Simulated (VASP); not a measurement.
# Vacuum levels of a slab or layer: vacuum far too thin for the dipole correction

Each of these inputs has this fault, where another one for the same material works. The last column compares the two results.

| Material | Functional | What happens |
|---|---|---|
| TiC, slab | PBE | face levels off by up to 4.818 eV; forces off by up to 1.852 eV/Å |
| CdSe, slab | PBE | energy lower by 166.6 meV/atom; forces off by up to 1.464 eV/Å |
| TiB₂, slab | PBE | face levels off by up to 4.253 eV; energy lower by 173.0 meV/atom |
| GaP, slab | LDA | energy lower by 115.3 meV/atom; forces off by up to 1.083 eV/Å |
| GaN, slab | LDA | face levels off by up to 3.926 eV; forces off by up to 1.564 eV/Å |
| PbTe, slab | r2SCAN | forces off by up to 1.367 eV/Å; energy lower by 84.6 meV/atom |
| Ta₂N, slab | PBE | face levels off by up to 6.085 eV; forces off by up to 2.684 eV/Å |
| NbP, slab | r2SCAN | forces off by up to 2.132 eV/Å; face levels off by up to 3.161 eV |

The input for TiC that works:

INCAR:
```
PREC = Accurate
ENCUT = 525
EDIFF = 1E-6
ISMEAR = 0
SIGMA = 0.1
LREAL = F
LASPH = T
ALGO = Normal
NELM = 150
LWAVE = F
LCHARG = F
GGA = PE
KPAR = 4
LVHAR = T
LVACPOTAV = T
LDIPOL = T
IDIPOL = 3
DIPOL = 0.5 0.5 0.5
AMIN = 0.01
```

KPOINTS:
```
Automatic mesh
0
Gamma
  8 8 1
  0 0 0
```

POSCAR:
```
TiC
1.0
    3.0642636608      0.0000000000      0.0000000000
   -1.5321318304      2.6537301742      0.0000000000
    0.0000000000      0.0000000000     21.2549020047
Ti C
3 3
Direct
    0.5000000000      0.2500000000      0.4117158667
    0.1666666667      0.5833333334      0.5294280444
    0.8333333334      0.9166666667      0.6471402221
    0.1666666667      0.5833333333      0.3528597779
    0.8333333333      0.9166666667      0.4705719556
    0.5000000000      0.2500000000      0.5882841333
```

Commands:
```
cat potpaw_PBE.64/Ti_sv/POTCAR potpaw_PBE.64/C/POTCAR > POTCAR
mpirun -np 4 vasp_std > vasp.out
```

Vacuum (Å): 15 becomes 3.

Changes against the working input:
```
(POSCAR)
-    0.0000000000      0.0000000000     21.2549020047
+    0.0000000000      0.0000000000      9.2549020047
-    0.5000000000      0.2500000000      0.4117158667
-    0.1666666667      0.5833333334      0.5294280444
-    0.8333333334      0.9166666667      0.6471402221
-    0.1666666667      0.5833333333      0.3528597779
-    0.8333333333      0.9166666667      0.4705719556
-    0.5000000000      0.2500000000      0.5882841333
+    0.5000000000      0.2500000000      0.2972457623
+    0.1666666667      0.5833333334      0.5675847459
+    0.8333333334      0.9166666667      0.8379237296
+    0.1666666667      0.5833333333      0.1620762704
+    0.8333333333      0.9166666667      0.4324152541
+    0.5000000000      0.2500000000      0.7027542377
```

The working inputs serve as the yardstick here. Their own meshes and cutoffs needn't be converged.

Run times: 24 timed runs behind this needed 3.5 s to 2.1 h of wall time each (median 55 s), on 4 MPI ranks of various AMD EPYC and Intel Xeon processors. Among them: LDA relaxation (2 runs, 4 to 8 atoms), 8 to 26 min each; PBE relaxation (4 runs, 6 to 8 atoms), 17 to 48 min each; r2SCAN relaxation (2 runs, 6 to 8 atoms), 1.9 to 2.1 h each. This isn't a like-for-like benchmark. The hosts were shared with other jobs, which can slow a run.
